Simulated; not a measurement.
Clean, relaxed (100) surface of MgO, space group Fm-3m (No. 225) (top face towards +c; atoms held fixed, by place in the list: 1, 2, 3, 4):

```
CELL_PARAMETERS angstrom
2.97283 0.00000 0.00000
0.00000 2.97283 0.00000
0.00000 0.00000 23.30633
ATOMIC_POSITIONS crystal
Mg 0.50000 0.50000 0.36471
O 0.00000 0.00000 0.36471
Mg 0.00000 0.00000 0.45490
O 0.50000 0.50000 0.45490
Mg 0.50000 0.50000 0.54530
O 0.00000 0.00000 0.54494
Mg 0.00000 0.00000 0.63443
O 0.50000 0.50000 0.63627
```

All numbers below come from an electronic-structure code, DFT r2SCAN, scalar-relativistic, plane waves, PAW. Plane waves to 500 eV, a k mesh through Γ of 9×9×1 on the computed 8-atom cell and Gaussian smearing (0.05 eV); no spin polarisation. A dipole correction removes the field between periodic images along c.

With the adsorbate the run is spin-polarised, so any moments that the slab's own atoms take up count into E_ads.

N (atom) is adsorbed on the top face, one adsorbate per 8.8 Å², and relaxed from 2 starting sites (fractions of a and b). The adsorption energy is E(slab + adsorbate) − E(slab) − E(free adsorbate, spin-polarised where open-shell). Heights count from the highest slab atom after relaxation. Δp counts per cell along +c. Bonded neighbours lie within 1.25 times the sum of covalent radii (1.35 for H) and, on that scale, within 12 % of the closest. With the adsorbate the cell is lengthened along c to keep the vacuum.

| start | ends at | E_ads (eV) | height (Å) | shortest contact | Δp (e·Å) |
| --- | --- | --- | --- | --- | --- |
| top (O) at (0.50, 0.50) | (0.50, 0.50), 5 bonded neighbours (Mg and O), largest slab move 0.7 Å | -0.40 | 0.80 | N–O 1.46 Å | -0.063 |
| hollow (Mg-Mg) at (0.00, 0.50) | not bound | -0.02 | 2.50 |  |  |

Among the sites tried, the lowest end comes from the top (O) at (0.50, 0.50) start; other sites may lie lower.

Each end is the local minimum or symmetric point that its start leads to. The slab is only 6.3 Å thick, so the energies aren't converged with thickness.

The ends differ in their magnetic moment (1.0, 3.0 μB a cell), so part of the order can come from the spin state that each run reached.

The state reached may not be the lowest one. Semilocal functionals without U can misjudge the magnetic state of such a slab.

Wall times, where recorded: r2SCAN cell relaxation (2 atoms), 6.5 s on one thread; r2SCAN relaxation (3 runs, 8 to 9 atoms), 24 s to 3.2 min each on 2 threads; r2SCAN single point, 11 min on 4 threads. They ran on AMD EPYC 9R45 (Zen 5) or Intel Xeon 6975P-C (Granite Rapids), where recorded. This isn't a like-for-like benchmark. Some hosts were shared, so the times are rough. The program was a development build.
